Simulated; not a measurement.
# What DFT gives for CdPdF6

```
CELL_PARAMETERS angstrom
5.15055 0.00000 0.00000
-2.57527 4.46050 0.00000
-2.57527 1.48683 4.86328
ATOMIC_POSITIONS crystal
F 0.25000 0.08300 0.75100
F 0.91700 0.41600 0.75100
F 0.58400 0.75000 0.75100
F 0.75000 0.91700 0.24900
F 0.08300 0.58400 0.24900
F 0.41600 0.25000 0.24900
Cd 0.50000 0.50000 0.50000
Pd 0.00000 0.00000 0.00000
```

Single point with r2SCAN, no spin polarisation. Cutoff 500 eV, PAW datasets, 6×6×6 Γ-centred k mesh, fermi-dirac filling (width 0.1 eV).

**Stress.** The pressure is -7.1 GPa (compression positive), so with the atoms held at these fractions the cell would first shrink; the forces are large, so a full relaxation may end otherwise.
**Forces.** The largest is on F1 (and as large on other atoms): 2.70 eV/Å, components (-2.08, -0.53, 1.63). It makes 12° with the line to a nearest neighbour, Pd8 at 2.10 Å, pointing towards it.
**Band edges.** Within 0.7 eV of the edges, the states project mainly on F p (66 %) and Pd d (22 %) below the gap and on F p (48 %) and Pd d (47 %) above it.
**Electronic structure.** The gap is 1.21 eV, indirect (the least direct gap found is 1.25 eV).
**Contacts.** F–Pd at 2.10 Å: least valence density 0.55 e/Å³ and ELF 0.18 there. F–Cd at 2.11 Å: least valence density 0.51 e/Å³ and ELF 0.10 there. These are pseudo-fields; inside the PAW spheres they differ from the all-electron ones.
**Charges.** Bader charges in e: Cd +1.62, Pd +1.72, F -0.56. In the mean Pd gives up most and F takes most.
**Formation energy.** -1.66 eV an atom against the elements' usual phases (free molecules for gases, crystals otherwise, with no correction for O₂ or N₂), so it is bound against them; other compounds may still compete. Relaxing would lower it.

Origin: a database entry at a rescaled volume. Caveats: forces this large suggest misplaced atoms in the database entry; atoms or cell far from equilibrium.

The run behind this (8 atoms in its input) took 1.8 min of wall time on one thread (processor not recorded). The program was a development build.
